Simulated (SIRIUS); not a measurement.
# HfMoC2 (P1) in SIRIUS: single point with PBE

Aim: the single point of HfMoC2 with PBE.

All numbers are computed with SIRIUS 7.12.0; they aren't measurements. Logs are shortened: lines on timing, memory, paths and dates and some standing lists are left out, and cuts for length are marked. The log counts tension as positive stress, the text compression.

### 1 The cell of the first run

The typed cell holds 4 atoms: a = 3.191 Å, b = 3.191 Å, c = 4.485 Å, α = 90.00°, β = 90.00°, γ = 90.00°.

The cell comes from a database or a generator and needn't be the stable form of this composition.

### 2 Single point, PBE (atoms moved at random, drawn with an rms of 0.05 Å)

File sirius.json:

```json
{
  "control": {
    "processing_unit": "cpu",
    "verbosity": 2,
    "num_bands_to_print": 26,
    "print_forces": true,
    "print_stress": true
  },
  "parameters": {
    "electronic_structure_method": "pseudopotential",
    "xc_functionals": ["XC_GGA_X_PBE", "XC_GGA_C_PBE"],
    "gk_cutoff": 9.1,
    "pw_cutoff": 18.2,
    "ngridk": [8, 8, 6],
    "shiftk": [0, 0, 0],
    "smearing": "fermi_dirac",
    "smearing_width": 0.0018374661,
    "num_bands": 26,
    "num_mag_dims": 0,
    "num_dft_iter": 100,
    "energy_tol": 1e-08,
    "density_tol": 1e-06
  },
  "iterative_solver": {
    "type": "davidson",
    "min_tolerance": 1e-10
  },
  "mixer": {
    "type": "anderson",
    "beta": 0.7,
    "max_history": 8
  },
  "settings": {
    "tol_ne": 1e-10,
    "pseudo_grid_cutoff": 6.5
  },
  "unit_cell": {
    "lattice_vectors": [
      [1.0, 0.0, 0.0],
      [0.0, 1.0, 0.0],
      [0.0, 0.0, 1.405380609214]
    ],
    "lattice_vectors_scale": 6.0309154178,
    "atom_coordinate_units": "lattice",
    "atom_types": ["Hf", "Mo", "C"],
    "atom_files": {
      "Hf": "Hf.json",
      "Mo": "Mo.json",
      "C": "C.json"
    },
    "atoms": {
      "Hf": [
        [0.000936, 0.937741, 0.969848]
      ],
      "Mo": [
        [0.503861, 0.51959, 0.512399]
      ],
      "C": [
        [0.987006, -0.001602, 0.517048],
        [0.508121, 0.514821, 0.002957]
      ]
    }
  }
}
```

Potentials or basis: PseudoDojo 0.4.1 PBE standard (scalar relativistic).

The run is started by

```sh
> upf_to_json Hf.upf
> upf_to_json Mo.upf
> upf_to_json C.upf
> OMP_NUM_THREADS=1 sirius.scf --input=sirius.json --output=out.json --task=0
```

Standard output:

```text
[info] SIRIUS version : 7.12.0
[info] number of MPI ranks           : 1
[info] MPI grid                      : 1 1
[info] maximum number of OMP threads : 1
[fft] FFT context for density and potential
[fft] =====================================
[fft]   comm size                             : 1
[fft]   plane wave cutoff                     : 18.2
[fft]   grid size                             : 40 40 54   total : 86400
[fft]   grid limits                           : -19 20   -19 20   -26 27
[fft]   number of G-vectors within the cutoff : 15667
[fft]   local number of G-vectors             : 15667
[fft]   number of G-shells                    : 2324
[fft] FFT context for coarse grid
[fft] =====================================
[fft]   comm size                             : 1
[fft]   plane wave cutoff                     : 18.2
[fft]   grid size                             : 40 40 54   total : 86400
[fft]   grid limits                           : -19 20   -19 20   -26 27
[fft]   number of G-vectors within the cutoff : 15667
[fft]   local number of G-vectors             : 15667
[fft]   number of G-shells                    : 2324
[unit cell] lattice vectors
[unit cell]   a1 :       6.0309154178      0.0000000000      0.0000000000
[unit cell]   a2 :       0.0000000000      6.0309154178      0.0000000000
[unit cell]   a3 :       0.0000000000      0.0000000000      8.4757315840
[unit cell] reciprocal lattice vectors
[unit cell]   b1 :       1.0418294524      0.0000000000      0.0000000000
[unit cell]   b2 :       0.0000000000      1.0418294524      0.0000000000
[unit cell]   b3 :       0.0000000000      0.0000000000      0.7413148051
[unit cell] unit cell volume :       308.27880721 [a.u.^3]
[unit cell] 1/sqrt(omega)    :         0.05695452
[unit cell] MT volume        :         0.00000000 ( 0.00%)
[unit cell] IT volume        :       308.27880721 (100.00%)
[unit cell] number of atom types : 3
[unit cell] type id : 0 symbol : Hf mt_radius :  16.550000 num_atoms : 1
[unit cell] type id : 1 symbol : Mo mt_radius :  16.390000 num_atoms : 1
[unit cell] type id : 2 symbol :  C mt_radius :  12.470000 num_atoms : 2
[unit cell] total number of atoms : 4
[unit cell] number of symmetry classes : 4
[unit cell] number of PAW atoms : 0
[unit cell] atom id  type id  class id             position                      vector_field
[unit cell] ------------------------------------------------------------------------------------------
[unit cell]      0        0        0      0.00094   0.93774   0.96985      0.00000   0.00000   0.00000
[... 433 lines left out ...]
[find] converged after 20 SCF iterations!
[find] Charges and magnetic moments
[find] --------------------------------------------------------------------------------
[find] total charge          : 34.000000
[find] Energy
[find] --------------------------------------------------------------------------------
[find] valence_eval_sum               :      -4.73971954
[find] <rho|V^{XC}>                   :     -24.61955007
[find] <rho|E^{XC}>                   :     -28.93017285
[find] <mag|B^{XC}>                   :       0.00000000
[find] <rho|V^{H}>                    :      34.56507949
[find] one-electron contribution      :     -14.68524896 (Ha),     -29.37049792 (Ry)
[find] hartree contribution           :      17.28253974
[find] xc contribution                :     -28.93017285
[find] ewald contribution             :    -112.42758663
[find] PAW contribution               :       0.00000000
[find] smearing (-TS)                 :      -0.00061189
[find] SCF correction                 :       0.00000078
[find] Total energy                   :    -138.76046790 (Ha),    -277.52093581 (Ry)
[find] Free energy (E-TS)             :    -138.76107979 (Ha),    -277.52215959 (Ry)
[find] band gap (eV)                  :       0.00000000
[find] Efermi                         :       0.66154856
[ground_state] === stress tensor components [kbar] ===
[ground_state] === stress_kin ===
[ground_state] -28624.561408  -11.012550   -0.454029
[ground_state]   -11.012550-28507.009916  -10.447683
[ground_state]    -0.454029  -10.447683-28740.691221
[ground_state] === stress_har ===
[ground_state] -6125.657148  -34.852209  -26.986672
[ground_state]   -34.852209-5253.853421  -39.725487
[ground_state]   -26.986672  -39.725487-5114.318900
[ground_state] === stress_ewald ===
[ground_state] 34748.752506 -132.559023  -73.212069
[ground_state]  -132.55902336534.797573  -23.798305
[ground_state]   -73.212069  -23.79830536013.263285
[ground_state] === stress_vloc ===
[ground_state]  8333.235510  157.550905   97.492837
[ground_state]   157.550905 5618.076614   47.450320
[ground_state]    97.492837   47.450320 6168.312056
[ground_state] === stress_xc ===
[ground_state] -3868.383024   -0.497182   -0.151082
[ground_state]    -0.497182-3863.728839    0.873420
[ground_state]    -0.151082    0.873420-3869.847067
[ground_state] === stress_core ===
[ground_state] 10886.769120    0.323645    0.132441
[ground_state]     0.32364510883.330040   -0.770825
[ground_state]     0.132441   -0.77082510888.116815
[ground_state] === stress_nonloc ===
[ground_state] -15452.176087    2.577805    0.938939
[ground_state]     2.577805-15456.371137   10.774489
[ground_state]     0.938939   10.774489-15465.016249
[ground_state] === stress_us_nl ===
[ground_state] -15452.176087    2.577805    0.938939
[ground_state]     2.577805-15456.371137   10.774489
[ground_state]     0.938939   10.774489-15465.016249
[ground_state] === stress_total ===
[ground_state]  -102.020532  -18.468608   -2.239635
[ground_state]   -18.468608  -44.759086  -15.644070
[ground_state]    -2.239635  -15.644070 -120.181283
[ground_state] ==== total Forces in Ha/bohr =====
[ground_state] atom:    0, force:       0.0058820      0.0677165      0.0819027
[ground_state] atom:    1, force:       0.0001633     -0.0154426     -0.0237107
[ground_state] atom:    2, force:       0.0026427     -0.0050173     -0.0548337
[ground_state] atom:    3, force:      -0.0086879     -0.0472558     -0.0033590
[ground_state] ==== ultrasoft contribution from Qij =====
[ground_state] atom:    0, force:       0.0000000      0.0000000      0.0000000
[ground_state] atom:    1, force:       0.0000000      0.0000000      0.0000000
[ground_state] atom:    2, force:       0.0000000      0.0000000      0.0000000
[ground_state] atom:    3, force:       0.0000000      0.0000000      0.0000000
[ground_state] ==== non-local contribution from Beta-projector =====
[ground_state] atom:    0, force:       0.0027303      0.0389506      0.0348974
[ground_state] atom:    1, force:       0.0121605      0.0235640      0.0253121
[ground_state] atom:    2, force:       0.0030238     -0.0120353     -0.0600894
[ground_state] atom:    3, force:      -0.0108019     -0.0541038     -0.0221649
[ground_state] ==== contribution from local potential =====
[ground_state] atom:    0, force:      -0.1543415     -1.1326768     -2.3626842
[ground_state] atom:    1, force:       0.2427477      0.7726567      1.9958525
[ground_state] atom:    2, force:      -0.1809353     -0.4851824      1.1780601
[ground_state] atom:    3, force:       0.0854007      0.8405969     -0.7978642
[ground_state] ==== contribution from core density =====
[ground_state] atom:    0, force:       0.0006535      0.0055625      0.0051617
[ground_state] atom:    1, force:      -0.0007689     -0.0014618     -0.0015029
[ground_state] atom:    2, force:      -0.0005587     -0.0006261      0.0051626
[ground_state] atom:    3, force:       0.0006898      0.0047560     -0.0001416
[ground_state] ==== Ewald forces from ions =====
[ground_state] atom:    0, force:       0.1568396      1.1558799      2.4045274
[ground_state] atom:    1, force:      -0.2539760     -0.8102015     -2.0433719
[ground_state] atom:    2, force:       0.1811129      0.4928265     -1.1779670
[ground_state] atom:    3, force:      -0.0839765     -0.8385049      0.8168115
[~DFT_ground_state] local op. applied: 219695
[~DFT_ground_state] evp. work count: 35267.1
[~DFT_ground_state] number of iterative solver steps: 8760
```

It took 10 min on 1 thread of Intel Xeon Platinum 8124M at 3.00GHz (Skylake/Cascade Lake), shared host; peak memory 2.2 GiB.

Results:

```
Free energy            : -3775.8813 eV
Pressure               : 8.9 GPa
Largest force          : 5.473 eV/Å
Band gap on the k mesh : none (metal or under the smearing width)
```

Forces on the atoms (eV/Å):
```
Hf   0.302  3.482  4.212
Mo   0.008 -0.794 -1.219
C    0.136 -0.258 -2.820
C   -0.447 -2.430 -0.173
```
